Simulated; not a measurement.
# MnPt (P4/mmm): notebook, part 2 of 2

**4. Relaxation of cell and atoms, PBE, collinear spin, ferromagnetic start**

The input, input.yaml:

```yaml
crystal:
  lattice:
    - [2.83, 0.0, 0.0]
    - [0.0, 2.83, 0.0]
    - [0.0, 0.0, 3.66]
  atoms:
    - { symbol: Pt, position: [0.5, 0.5, 0.5] }
    - { symbol: Mn, position: [0.0, 0.0, 0.0], spin: 4.0 }
kpoints:
  mp_grid: { grid: [9, 9, 7] }
scf:
  occupations: { method: fermi_dirac, width: 0.05 }
hamiltonian:
  xc: pbe
  pseudopotentials: { kind: all_electron, lapw: { basis_error: 0.001 } }
magnetization:
  spin_polarized: true
output:
  forces: true
  stress: true
relax:
  f_tol: 0.005
  max_steps: 60
  cell: {}
```

Potentials or basis: all-electron LAPW, scalar-relativistic.

On the command line:

```
> dft run input.yaml --threads 2 --pin off --max-ram 6144MiB --backend cpu --events-out ev --progress --plain --runs-dir out
```

Log:

```text
Warning: RAYON_NUM_THREADS=2 ignored (pool sized by the plan → 2); use --threads N
The last accepted step is kept in <dir> (removed where the run ends without a failure and the disk answers)
LAPW: plane waves up to 8.654 Å⁻¹, error target 1.0e-3 eV per atom; small_component_spin mean_spin; Mn in spheres of 1.275 Å, 15 of its electrons in bands, Dirac shells []; Pt in spheres of 1.355 Å, 42 of its electrons in bands, Dirac shells [] (how accurate: hamiltonian.pseudopotentials.lapw.basis_error, Limitations)
Engine: dft, aarch64-unknown-linux-gnu
Pseudopotentials: kind: all_electron
Pseudopotential: Pt, LAPW, valence charge 42, lapw/all_electron/scalar/gaussian/Pt, Koelling and Harmon's equation, gaussian nucleus
Pseudopotential: Mn, LAPW, valence charge 15, lapw/all_electron/scalar/gaussian/Mn, Koelling and Harmon's equation, gaussian nucleus
Functional definition: PBE
  parameter kappa = 0.804
  parameter beta = 0.06672455060314922
  exchange = pbe_x(kappa = kappa, mu = beta*pi^2/3)
  correlation = pbe_c(beta = beta)
Crystal: 2 atoms, lattice volume = 29.313 Å³
Basis set: ecut = 285.34000945779525 eV, 311 PW (Γ), exchange–correlation at level 2
Bands: 37, of which v1, the nominal top of the filled ones, is band 29 counted from 1 (28 counted from 0)
Symmetry: 16 space group operations
Space group: P4/mmm (ITA 123), of the structure as read, at distance tolerance 3.1e-5 Å
Magnetic group: BNS 123.339 (UNI 999), of the structure as read, at distance tolerance 3.1e-5 Å
k-points: 60 of 567
Non-local potential: Pt, projectors of the file, none
Non-local potential: Mn, projectors of the file, none
Initial density: superposition of atomic densities (chi_scale 0.1, normalization cell)
Starting moments: Σ|m| = 4 μB on 1 of 2 sites
Initial wavefunctions: plane waves of lowest kinetic energy (no species holds an atomic orbital)
Functional: x = pbe(κ = 0.804, μ = 0.2195149727645171), c = pbe(β = 0.06672455060314922)
iter 1 solved again at ethr=4.25e-3 eV; its pass at ethr=1.00e-1 eV (dr2=2.42e0 eV) is discarded
SCF iter   1: F=—  HF=-532487.074452 eV  |F-HF|=—  |Δ(HF+E_count)|=         —  Δρ=4.31e-2 (↑2.59e-2 ↓4.31e-2)  dr2=2.42e0  dr2_m=3.33e-2  M=3.659 μB ∫|m|=3.723 μB  β_m=0.30  ethr=4.25e-3  ⟨swp⟩=2.0  Hψ=28322  notcnv=0
Mixer restart at iter 1: flushing history
preconditioner: auto → Kerker (q_TF=auto, 3.048 Å⁻¹)  [metal: Δε(μ)=0.011 eV  Ē_g=10.985 eV  σ=0.050 eV  W_gap=0.06  n_scr=14 (ndim 8)  ℏωp=28.3 eV  f_vac=0.000  D(μ)=2.93/eV (n_scr^D=36)]
spin=Collinear: Kerker preconditioning applied to the charge; magnetization (m = ρ↑ − ρ↓) channel mixes plain (no charge-response kernel on spin).
iter 2 solved again at ethr=5.71e-5 eV; its pass at ethr=4.25e-3 eV (dr2=3.26e-2 eV) is discarded
SCF iter   2: F=—  HF=-532486.074575 eV  |F-HF|=—  |Δ(HF+E_count)|=    1.00e0  Δρ=1.01e-2 (↑6.64e-3 ↓1.01e-2)  dr2=3.26e-2  dr2_m=8.83e-3  M=4.007 μB ∫|m|=4.056 μB  β_m=0.28  ethr=5.71e-5  ⟨swp⟩=2.0  Hψ=22234  notcnv=0  defer=1
SCF iter   3: F=—  HF=-532486.065528 eV  |F-HF|=—  |Δ(HF+E_count)|=         —  Δρ=9.97e-3 (↑3.98e-3 ↓9.97e-3)  dr2=3.39e-2  dr2_m=7.68e-3  M=4.095 μB ∫|m|=4.158 μB  β_m=0.28  ethr=5.71e-5  ⟨swp⟩=2.0  Hψ=13141  notcnv=0
Mixer restart at iter 3: flushing history
the basis was enlarged: its passes take 1.9 MiB over the memory plan, 2 of 2 planned eigensolver slots
[... 73 lines left out ...]
iter 3 solved again at ethr=4.64e-10 eV; its pass at ethr=5.28e-9 eV (dr2=2.65e-7 eV) is discarded
SCF iter   3: F=—  HF=-532486.126699 eV  |F-HF|=—  |Δ(HF+E_count)|=   6.51e-6  Δρ=2.92e-5 (↑2.49e-5 ↓2.92e-5)  dr2=2.65e-7  dr2_m=1.28e-7  M=4.439 μB ∫|m|=4.508 μB  β_m=0.58  ethr=4.64e-10  ⟨swp⟩=2.0  Hψ=22265  notcnv=0
SCF iter   4: F=—  HF=-532486.126708 eV  |F-HF|=—  |Δ(HF+E_count)|=   8.39e-6  Δρ=1.77e-5 (↑1.17e-5 ↓1.77e-5)  dr2=2.11e-7  dr2_m=2.84e-8  M=4.438 μB ∫|m|=4.508 μB  β_m=0.79  ethr=4.64e-10  ⟨swp⟩=3.0  Hψ=13590  notcnv=0
SCF iter   5: F=—  HF=-532486.126712 eV  |F-HF|=—  |Δ(HF+E_count)|=   4.28e-6  Δρ=9.71e-6 (↑5.06e-6 ↓9.71e-6)  dr2=4.68e-8  dr2_m=9.94e-9  M=4.438 μB ∫|m|=4.508 μB  β_m=0.89  ethr=3.69e-10  ⟨swp⟩=3.0  Hψ=13588  notcnv=0
SCF iter   6: F=—  HF=-532486.126713 eV  |F-HF|=—  |Δ(HF+E_count)|=   4.83e-7  Δρ=2.15e-6 (↑2.15e-6 ↓2.04e-6)  dr2=3.86e-9  dr2_m=2.98e-10  M=4.438 μB ∫|m|=4.508 μB  β_m=0.68  ethr=8.21e-11  ⟨swp⟩=3.0  Hψ=13579  notcnv=0
SCF iter   7: F=-532486.126713 eV  HF=-532486.126713 eV  |F-HF|=5.24e-9  |Δ(HF+E_count)|=   5.47e-9  Δρ=1.68e-6 (↑4.64e-7 ↓1.68e-6)  dr2=2.39e-9  dr2_m=1.49e-10  M=4.438 μB ∫|m|=4.508 μB  ethr=7.50e-12 (applied; sched 6.78e-12)  ⟨swp⟩=3.0  Hψ=13575  notcnv=0
SCF 5 converged in 7 iterations: F = -532486.126713 eV  dr2 = 2.39e-9
relax step   5: F+E_penalty+E_count = -532486.12671254 eV  Δ(F+E_penalty+E_count) = -1.305e-4 eV  max|allowed force component| = 2.465e-32 eV/Å  Δτ_max = 0.0000 Å  P = +0.012 GPa  Ω = 30.295 Å³  (7 SCF iters, accepted)
Basis set: ecut = 279.14026975303534 eV, 313 PW (Γ), exchange–correlation at level 2
iter 1 solved again at ethr=1.70e-11 eV; its pass at ethr=1.00e-1 eV (dr2=9.69e-9 eV) is discarded
SCF iter   1: F=—  HF=-532486.126782 eV  |F-HF|=—  |Δ(HF+E_count)|=         —  Δρ=8.47e-6 (↑8.47e-6 ↓5.28e-6)  dr2=3.51e-9  dr2_m=1.76e-9  M=4.438 μB ∫|m|=4.508 μB  β_m=0.65  ethr=1.70e-11  ⟨swp⟩=6.5  Hψ=38932  notcnv=0  reapply=110
preconditioner: auto → none  [metal: Δε(μ)=0.083 eV  Ē_g=11.161 eV  σ=0.050 eV  W_gap=0.35  n_scr=2 (ndim 8)  ℏωp=27.8 eV  f_vac=0.000  D(μ)=0.70/eV (n_scr^D=2)]
SCF iter   2: F=—  HF=-532486.126782 eV  |F-HF|=—  |Δ(HF+E_count)|=   3.95e-7  Δρ=3.04e-6 (↑3.04e-6 ↓1.90e-6)  dr2=4.34e-10  dr2_m=2.54e-10  M=4.438 μB ∫|m|=4.508 μB  β_m=0.65  ethr=7.50e-12 (applied; sched 6.16e-12)  ⟨swp⟩=3.0  Hψ=13566  notcnv=0
SCF iter   3: F=-532486.126782 eV  HF=-532486.126782 eV  |F-HF|=1.28e-9  |Δ(HF+E_count)|=   5.83e-8  Δρ=5.97e-7 (↑3.01e-7 ↓5.97e-7)  dr2=4.43e-10  dr2_m=9.91e-12  M=4.438 μB ∫|m|=4.508 μB  ethr=7.38e-12 (applied; sched 1.00e-12)  ⟨swp⟩=3.0  Hψ=13375  notcnv=0
SCF 6 converged in 3 iterations: F = -532486.126782 eV  dr2 = 4.43e-10
relax step   6: F+E_penalty+E_count = -532486.12678202 eV  Δ(F+E_penalty+E_count) = -6.948e-5 eV  max|allowed force component| = 5.639e-31 eV/Å  Δτ_max = 0.0000 Å  P = +0.012 GPa  Ω = 30.295 Å³  stress off target by 2.01e-2 GPa  SCF on the basis re-selected at this cell (its energy is not comparable with the rows above)  (3 SCF iters)
basis re-selected at this cell: Δ(F+E_penalty+E_count) = -6.948e-5 eV, ΔP = -0.000 GPa vs the last step (what re-selecting the basis moved, after the strain that the cell walked since its last selection, with what the two solves' SCF thresholds leave and, on support functions, any second-order correction that the steps lacked; it is no measure of the basis error at this ecutwfc). The dense FFT grid was sized anew with the basis: this SCF ran on 18×18×20 points, the steps before it on 16×16×24, so part of this shift can come from that change (see relax.cell in the input reference). This SCF's stress stands 2.01e-2 GPa from its target on what of the cell is left free (relax.cell.stress_tol is 5.00e-2 GPa) and its largest allowed force component is 5.64e-31 eV/Å (relax.f_tol is 5.00e-3 eV/Å): within both
SCF converged after 3 iterations
Magnetization: 4.4383 μB (30.7192 up, 26.2808 down)
Absolute magnetization: 4.5081 μB (∫|ρ↑−ρ↓|)
Spin contamination: 0.0774 ħ² per cell (⟨S²⟩ above its minimum at these occupations)
Per-site moments (μB) at R_I (Å): [(0.4392441052519658, 1.3699636247793903), (3.935384743041066, 1.2894410962292935)]
Free energy (F): -532486.126782 eV
Harris-Foulkes:  -532486.126782 eV  (|F-HF|=1.28e-9)
Internal energy: -532486.121163 eV  (E = F + TS)
E sigma→0 (E₀):  -532486.123973 eV
Entropy (-TS):   -0.005619 eV (-2.809 meV/atom)
Fermi energy:    21.603797 eV
--- Per-component energies (eV) ---
  E_band       = -3748.607910
  E_kinetic    = 600818.250004
  E_xc         = -11119.341680
  E_electrostatic = -1122185.029487  (all electrons and nuclei)
  E_smearing   = -0.005619  (= −TS)
  E_closure    = 0.000000  (closes the sum)
  E_atoms      = -532469.954151  (free atoms, spherical and without spin; not in F)
  Σ components = -532486.126782   (vs F -532486.126782, Δ=0.00e0)
  Basis errors (estimates in eV, not in F): energy 2.8e-4 per atom: plane waves 2.2e-4 (1.2e-4 summed), levels above the bands 1.1e-85, relativity 3.7e-8, radial functions 5.5e-5, core shells 1.5e-7; eigenvalues (radial functions only) 2.2e-6; not estimated: angular momenta, meshes, grids; target (lapw.basis_error) 1.0e-3; muffin-tin radii Mn 1.289 Å, Pt 1.370 Å
--- Forces (eV/Å), atoms counted from 1 ---
  atom   1  Pt    -0.00000000     0.00000000     0.00000000
  atom   2  Mn     0.00000000     0.00000000     0.00000000
  max |Σ_I F_I| component: 8.44e-31 eV/Å
--- Stress (GPa, compression-positive) ---
        0.007818       0.000000       0.000000
        0.000000       0.007818       0.000000
        0.000000       0.000000       0.020051
  P = ⅓ Tr σ = 0.0119 GPa (0.119 kbar)
--- Relaxed structure (5 steps of the walk, 5 accepted, 1 SCFs on fresh bases) ---
  F+E_penalty+E_count = -532486.12678202 eV   max|allowed force component| = 5.639e-31 eV/Å   (the final SCF, on the basis selected at the relaxed cell)
  cell:  # Å, volume = 30.2945 Å³
    - [2.9579387976463316, -4.4192538032285235e-35, 0.0]
    - [-3.977328422905671e-34, 2.9579387976463316, 0.0]
    - [0.0, 0.0, 3.4624686906012436]
  atoms:
    - { symbol: Pt, position: [0.5, 0.5, 0.49999999999999994] }
    - { symbol: Mn, position: [8.506757704890618e-36, -1.4488071716141831e-34, 0.0] }
```

It took 2.1 min on 2 threads of Arm Neoverse V1, shared host; peak memory 0.62 GiB.

Results:

```
Free energy                            : -532486.1268 eV
Relaxed volume                         : 15.15 Å³/atom
Relaxed cell                           : a = 2.958 Å, b = 2.958 Å, c = 3.462 Å, α = 90.00°, β = 90.00°, γ = 90.00°
Space group after relaxing (to 0.05 Å) : P4/mmm (No. 123)
Energy gained by relaxing              : 26.1 meV/atom
Ionic steps                            : 6
Pressure after relaxing                : 0.0 GPa
Net moment                             : 4.44 μB per cell
Absolute moment                        : 4.51 μB per cell
Site moments                           : Pt +0.44; Mn +3.94 μB
```

The path:
| step | energy change (eV) | largest force (eV/Å) | volume (Å³) |
| --- | --- | --- | --- |
| 1 | 0.0000 | 0.0000 | 29.31 |
| 2 | -0.0335 | 0.0000 | 30.52 |
| 3 | -0.0497 | 0.0000 | 30.65 |
| 4 | -0.0521 | 0.0000 | 30.31 |
| 5 | -0.0522 | 0.0000 | 30.29 |
| 6 | -0.0523 | 0.0000 | 30.29 |

Final structure:
```yaml
crystal:
  lattice:
    - [2.95794, 0.00000, 0.00000]
    - [0.00000, 2.95794, 0.00000]
    - [0.00000, 0.00000, 3.46247]
  atoms:
    - { symbol: Pt, position: [0.50000, 0.50000, 0.50000] }
    - { symbol: Mn, position: [0.00000, 0.00000, 0.00000] }
```

**5. Single point, PBE, collinear spin, ferromagnetic start**

input.yaml: that of step 4 with these lines changed.

```diff
@@ -11,3 +11,3 @@
 scf:
-  occupations: { method: fermi_dirac, width: 0.05 }
+  occupations: { method: gaussian, width: 0.015 }
 hamiltonian:
@@ -20,5 +20,2 @@
   stress: true
-relax:
-  f_tol: 0.005
-  max_steps: 60
-  cell: {}
+  eigenvalues: true
```

On the command line:

```
> dft run input.yaml --threads 2 --pin off --max-ram 6144MiB --backend cpu --events-out ev --progress --plain --runs-dir out
```

Wall time 36 s (2 threads of Arm Neoverse V1, shared host); peak memory 0.58 GiB.

The run converged. Its results:

* Free energy: -532486.0684 eV
* Pressure: 4.3 GPa
* Band gap on the k mesh: none (metal or under the smearing width)
* Net moment: 4.15 μB per cell
* Absolute moment: 4.26 μB per cell
* Site moments: Pt +0.35; Mn +3.78 μB

Stress tensor (GPa, compression positive):
```
5.66 0.00 0.00
0.00 5.66 0.00
0.00 0.00 1.55
```

Levels at points of the mesh, in eV from the Fermi level:
Spin up:
| k point | band 29 | band 30 | band 31 | band 32 | band 33 | band 34 |
| --- | --- | --- | --- | --- | --- | --- |
| (0.00, 0.00, 0.00) | -0.43 | -0.09 | -0.09 | 2.92 | 10.27 | 10.46 |
Spin down:
| k point | band 24 | band 25 | band 26 | band 27 | band 28 | band 29 |
| --- | --- | --- | --- | --- | --- | --- |
| (0.00, 0.00, 0.00) | -2.30 | -2.30 | -1.05 | 0.51 | 1.71 | 2.53 |

Spin-orbit coupling is left out, which matters for the levels of Pt.

**6. The runs side by side**

| task | cell | cutoff (eV) | smearing | gap on the mesh (eV) | pressure (GPa) | moment (μB) |
| --- | --- | --- | --- | --- | --- | --- |
| single point | as given | 266 | gaussian 0.025 eV | none | 4.4 | 4.16 |
| single point | as given | 266 | gaussian 0.021 eV | none | 4.4 | 4.16 |
| relaxation of cell and atoms | relaxed | - | fermi-dirac 0.05 eV | - | 0.0 | 4.44 |
| single point | as given | 266 | gaussian 0.015 eV | none | 4.3 | 4.15 |

Alike in all rows: level PBE; potentials or basis all-electron LAPW, scalar-relativistic; spin collinear, ferromagnetic start; k mesh 9 × 9 × 7; basis error allowed 0.001 eV/atom.

Every run on the cell as given and a fine mesh finds a metal.

Compare energies only between runs with the same functional and basis.
